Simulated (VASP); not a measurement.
BaO2, 3 atoms in the cell. The structure is tetragonal, space group I4/mmm (No. 139). Conventional cell: a = 3.802 Å, b = 3.802 Å, c = 6.779 Å, α = 90.00°, β = 90.00°, γ = 90.00°. Ba (site symmetry 4/mmm) is surrounded by 10 O at 2.65 to 2.79 Å. O (site symmetry 4mm) is surrounded by 1 O at 1.48 Å. 

```yaml
Program: VASP 6.6.1
Task: relaxation of cell and atoms
Functional: AM05
Potentials_or_basis: VASP PAW PBE potentials, release 64 (Ba_sv, O)
Cutoff: 600 eV
k_mesh: 10 × 10 × 10
Occupations: fermi-dirac, width 0.05 eV
Spin: no spin polarisation
Further_INCAR_settings: ALGO = Normal; EDIFF = 1e-06; IBRION = 2; EDIFFG = -0.01; NSW = 60; ISIF = 3
```

Potentials or basis: VASP PAW PBE potentials, release 64 (Ba_sv, O).

The run is started by

```console
$ cat potpaw_PBE.64/Ba_sv/POTCAR potpaw_PBE.64/O/POTCAR > POTCAR
$ mpirun -np 1 vasp_std > vasp.out
```

Hardware: 1 thread of AMD EPYC 7R13 Processor (Zen 3), with other jobs on the host.

**Question.** Estimate the wall time of this run.

**Answer.** Run time: 7 min on 1 thread of AMD EPYC 7R13 Processor (Zen 3), with other jobs on the host, peak memory 0.23 GiB. Counts: scf iterations 49, k points 102, ion steps 7.
